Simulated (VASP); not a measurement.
Runs of VASP 6.6.1 on Ta2H. It takes space group C222 (No. 21, orthorhombic). Conventional cell: a = 3.441 Å, b = 4.743 Å, c = 4.759 Å, α = 90.00°, β = 90.00°, γ = 90.00°. Ta (site symmetry 2) is surrounded by 2 H at 1.93 Å. Around H (site symmetry 222) lie 4 Ta at 1.93 Å. The cell comes from a database or a generator and needn't be the stable form of this composition.

| task | level | potentials or basis | cell | k mesh | cutoff (eV) | mesh quality | gap on the mesh (eV) | pressure (GPa) | relaxed volume (Å³/atom) |
| --- | --- | --- | --- | --- | --- | --- | --- | --- | --- |
| relaxation of cell and atoms | LDA | VASP PAW LDA potentials, release 64 (Ta_pv, H) | relaxed | 16 × 16 × 10 | 600 | not flagged | none | 0.0 | 12.44 |
| relaxation of cell and atoms | PBEsol | VASP PAW PBE potentials, release 64 (Ta, H) | relaxed | 16 × 16 × 10 | 580 | not flagged | none | 0.0 | (a) |
| relaxation of cell and atoms | PBEsol | VASP PAW PBE potentials, release 64 (Ta_pv, H) | relaxed | 16 × 16 × 10 | 600 | not flagged | none | 0.0 | 12.68 |
| relaxation of cell and atoms | PBEsol | VASP PAW PBE potentials, release 64 (Ta_pv, H) | relaxed | 6 × 6 × 4 | 600 | coarse | none | 0.0 | 12.68 |
| relaxation of cell and atoms | RPBE | VASP PAW PBE potentials, release 64 (Ta_pv, H) | relaxed | 16 × 16 × 10 | 600 | not flagged | none | 0.0 | 13.28 |
| single point | PBEsol | VASP PAW PBE potentials, release 64 (Ta_pv, H) | as given | 16 × 16 × 10 | 520 | not flagged | none | (b) | - |
| relaxation of cell and atoms | PBEsol | VASP PAW PBE potentials, release 64 (Ta_pv, H) | relaxed | 16 × 16 × 10 | 300 | not flagged | none | 0.0 | 12.62 |

Alike in all rows: no spin polarisation; smearing gaussian 0.1 eV.

Fill in the values left out.

(a) 12.60; (b) -4.1.

Caveats: some runs use coarse meshes; the PAW data sets were made with another functional, which shifts forces and pressure a little (some runs); the cutoff is under 1.25 times the usual one of these potentials, so pressure, stress and relaxed cells hold a basis-set (Pulay) error (some runs).

A k mesh can miss the band edges, and the runs leave out spin-orbit coupling on Ta.

A gap of «none» marks a metal or a gap under the smearing width.

The runs don't all hold the same shells in valence.

Runs at the PBE level aren't shown here.

Wall time of the runs with 3 atoms in the input: PBEsol single point, 1.9 min; PBEsol cell relaxation (4 runs), 1.8 to 11 min each; RPBE cell relaxation, 12 min; LDA cell relaxation, 13 min. They ran on one MPI rank of Intel Xeon Platinum 8488C (Sapphire Rapids). Launch command: `mpirun -np 1 vasp_std > vasp.out`. The times give a sense of scale, and aren't a controlled comparison. The hosts were shared, so the times are rough.
